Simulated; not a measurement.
ZnO2H2 (P-3m1) from a database of computed structures, relaxed with r2SCAN+rVV10. Space group P-3m1 (No. 164), trigonal; conventional cell a = 3.174 Å, c = 4.524 Å, 7.90 Å³ an atom. Zn is surrounded by 6 O at 2.10 Å; H is surrounded by 1 O at 0.96 Å; O is surrounded by 1 H at 0.96 Å and 3 Zn at 2.10 Å.

The axes x, y and z are those of this cell:
```yaml
crystal:
  lattice:
    - [2.74882, -1.58724, 0.03936]
    - [2.74882, 1.58724, 0.03936]
    - [-0.06464, 0.00000, 4.52390]
  atoms:
    - { symbol: Zn, position: [0.07207, 0.92793, 0.00000] }
    - { symbol: H, position: [0.73874, 0.59461, 0.44143] }
    - { symbol: H, position: [0.40539, 0.26126, 0.55857] }
    - { symbol: O, position: [0.73874, 0.59461, 0.22821] }
    - { symbol: O, position: [0.40539, 0.26126, 0.77179] }
```

Unstrained: The PBE gap is indirect, 2.610 eV (M to Γ), below the direct gap of 2.873 eV at Γ. The r2SCAN gap is indirect, 3.199 eV (M to Γ), below the direct gap of 3.466 eV at Γ. The HSE06 gap is indirect, 4.558 eV (M to Γ), below the direct gap of 4.894 eV at Γ. Meshes: PBE 12×12×6, r2SCAN 12×12×6, HSE06 6×6×4. Strains are changes of length per length. After each strain the atoms were relaxed again with r2SCAN+rVV10 in this cell and within any symmetry left, so distortions that break it or need a larger cell weren't tested; points keep the names that they have in the unstrained zone. Calculated for a static, non-magnetic cell.

(1) Estimate what uniaxial +5.91 % along z, other directions held does to the gap.

(2) Estimate what uniaxial -4.85 % along x, other directions held does to the gap.

(3) Apply isotropic +1.65 % on every length. How far does the gap move, against the unstrained cell?

(4) Order the strained cells by their HSE06 gap, smallest first.
A. uniaxial -4.85 % along x, other directions held
B. isotropic +1.65 % on every length
C. uniaxial +5.91 % along z, other directions held

Answers

(1) PBE: the gap goes from 2.610 to 2.460 eV (-0.150 eV). r2SCAN: the gap goes from 3.199 to 3.031 eV (-0.168 eV). HSE06: the gap goes from 4.558 to 4.397 eV (-0.161 eV).

(2) PBE: the gap goes from 2.610 to 2.740 eV (+0.130 eV); the M points, equivalent before, split by 133 meV, and the valence top lies at those like (0, 1/2, 0). r2SCAN: the gap goes from 3.199 to 3.343 eV (+0.144 eV); the M points, equivalent before, split by 136 meV, and the valence top lies at those like (0, 1/2, 0). HSE06: the gap goes from 4.558 to 4.725 eV (+0.167 eV); the M points, equivalent before, split by 148 meV, and the valence top lies at those like (0, 1/2, 0).

(3) PBE: the gap goes from 2.610 to 2.460 eV (-0.150 eV). r2SCAN: the gap goes from 3.199 to 3.034 eV (-0.165 eV). HSE06: the gap goes from 4.558 to 4.375 eV (-0.183 eV).

(4) B (4.38 eV), C (4.40 eV), A (4.72 eV).

The meshes of the hybrids are coarse, so their gaps aren't converged to the digits shown.

Wall times with 5 atoms in the input: PBE single point (4 runs), 3.3 to 3.5 s each; r2SCAN single point (4 runs), 7.2 to 9 s each; HSE06 single point (4 runs), 44 to 49 s each. They ran on 4 threads of Arm Neoverse V1. Launch command: `dft run input.yaml --threads 4 --pin off --max-ram 4608MiB --backend cpu --events-out ev --progress --plain --runs-dir out`. The times give a sense of scale, and aren't a controlled comparison. The hosts were shared, so the times are rough. The program was a development build.
